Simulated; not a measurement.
**AgHgSBr single point**

The input, for the program (plane waves, PAW):

```yaml
crystal:
  lattice:
    - [9.589132, 0.0, 0.0]
    - [0.0, 4.63256, 0.0]
    - [0.0, 0.0, 9.368486]
  atoms:
    - { symbol: Hg, position: [0.25, 0.5, 0.76843] }
    - { symbol: Hg, position: [0.75, 0.5, 0.23157] }
    - { symbol: Br, position: [0.25, 0.0, 0.984] }
    - { symbol: Br, position: [0.75, 0.0, 0.016] }
    - { symbol: Br, position: [0.25, 0.0, 0.4843] }
    - { symbol: Br, position: [0.75, 0.0, 0.5157] }
    - { symbol: Ag, position: [0.0768, 0.0, 0.2061] }
    - { symbol: Ag, position: [0.4232, 0.0, 0.2061] }
    - { symbol: Ag, position: [0.5768, 0.0, 0.7939] }
    - { symbol: Ag, position: [0.9232, 0.0, 0.7939] }
    - { symbol: S, position: [0.0058, 0.5, 0.7497] }
    - { symbol: S, position: [0.4942, 0.5, 0.7497] }
    - { symbol: S, position: [0.5058, 0.5, 0.2503] }
    - { symbol: S, position: [0.9942, 0.5, 0.2503] }
    - { symbol: Hg, position: [0.0, 0.5, 0.5] }
    - { symbol: Hg, position: [0.5, 0.5, 0.5] }
  symmetry: { tolerance: 0.0003 }
kpoints:
  mp_grid: { grid: [3, 6, 3], shift: [0, 0, 0] }
magnetization:
  spin_polarized: false
scf:
  occupations: { method: fermi_dirac }
  lower_state_search: "off"
  max_iter: 200
hamiltonian:
  pseudopotentials: { kind: paw }
  xc: pbe
basis:
  ecutwfc: 420
  fft_grid_basis: typed
output:
  forces: true
  stress: true
  eigenvalues: true
  populations: true
  elf: true
  write_potential: true
  volumetric_format: npy
  dos:
    e_range: [-12, 8]
    de: 0.05
    projected: { site_lists: { Ag: [Ag], Br: [Br], Hg: [Hg], S: [S] } }
checkpoint:
  read: saved_state
```

The run starts from an earlier solution of this cell. 

Excerpt of what it printed:

```
SCF iter   1: F=—  Δρ=5.87e-4  dr2=2.32e-3
SCF iter   2: F=—  Δρ=2.79e-4  dr2=5.00e-4
SCF iter   3: F=—  Δρ=1.12e-4  dr2=8.86e-5
SCF iter   4: F=—  Δρ=5.34e-5  dr2=1.40e-5
SCF iter   5: F=—  Δρ=1.51e-5  dr2=1.28e-6
SCF iter   6: F=—  Δρ=4.40e-6  dr2=1.16e-7
SCF iter   7: F=-100361.3704 eV  Δρ=1.34e-6  dr2=1.21e-8
Free energy (F): -100361.3704 eV
Harris-Foulkes:  -100361.3704 eV  (|F-HF|=8.45e-9)
Internal energy: -100361.3702 eV  (E = F + TS)
E sigma→0 (E₀):  -100361.3703 eV
Entropy (-TS):   -0.0002 eV (-0.012 meV/atom)
Fermi energy:    7.9134 eV
--- Per-component energies (eV) ---
  E_band       = -3652.6682
  E_kinetic    = 5490.4444
  E_local      = -29288.7018  (includes V_loc(G=0)·N_el)
  E_nonlocal   = 1014.5057
  E_hartree    = 12683.0130
  E_xc         = -3062.6889
  E_vxc        = -2746.1244  (∫ρ·V_xc dr)
  E_paw        = -66781.5889  (= ΣΔE_a)
  E_vpaw       = -3488.8149  (= ΣTr[D̂ρ^β])
  E_aug_tail   = 0.0050  (compensation charges beyond the density's cutoff)
  E_ewald      = -20416.3587
  E_smearing   = -0.0002  (= −TS)
--- Forces (eV/Å), atoms counted from 1 ---
  atom   1  Hg     0.0000     0.0000     0.0847
  atom   2  Hg     0.0000     0.0000    -0.0847
  atom   3  Br     0.0000     0.0000    -0.1111
  atom   4  Br     0.0000     0.0000     0.1111
  atom   5  Br     0.0000     0.0000    -0.1122
  atom   6  Br     0.0000     0.0000     0.1122
  atom   7  Ag     0.0455     0.0000     0.0343
  atom   8  Ag    -0.0455     0.0000     0.0343
  atom   9  Ag     0.0455     0.0000    -0.0343
  atom  10  Ag    -0.0455     0.0000    -0.0343
  atom  11  S     -0.4675     0.0000     0.4483
  atom  12  S      0.4675     0.0000     0.4483
  atom  13  S     -0.4675     0.0000    -0.4483
  atom  14  S      0.4675     0.0000    -0.4483
  atom  15  Hg     0.0000     0.0000     0.0000
  atom  16  Hg     0.0000     0.0000     0.0000
--- Stress (GPa, compression-positive) ---
        4.2033       0.0000       0.0000
        0.0000       2.5290       0.0000
        0.0000       0.0000       4.4479
  P = ⅓ Tr σ = 3.7268 GPa (37.268 kbar)
--- Löwdin populations: 16 sites ---
  site symbol       q [e]
     0     Hg     18.9641
     1     Hg     18.9641
     2     Br      7.5422
     3     Br      7.5422
     4     Br      7.6693
     5     Br      7.6693
     6     Ag     18.4834
     7     Ag     18.4834
     8     Ag     18.4834
     9     Ag     18.4834
    10      S      6.6462
    11      S      6.6462
    12      S      6.6462
    13      S      6.6462
    14     Hg     18.9716
    15     Hg     18.9716
  spilling = 0.0057 (of n_electrons = 208.0000)
```

Absolute energies hang on the potentials; compare differences alone.

Origin: a database entry at a rescaled volume.

Cost: the run behind this (16 atoms in its input) needed 70 s of wall time on one thread (processor not recorded). The program was a development build.
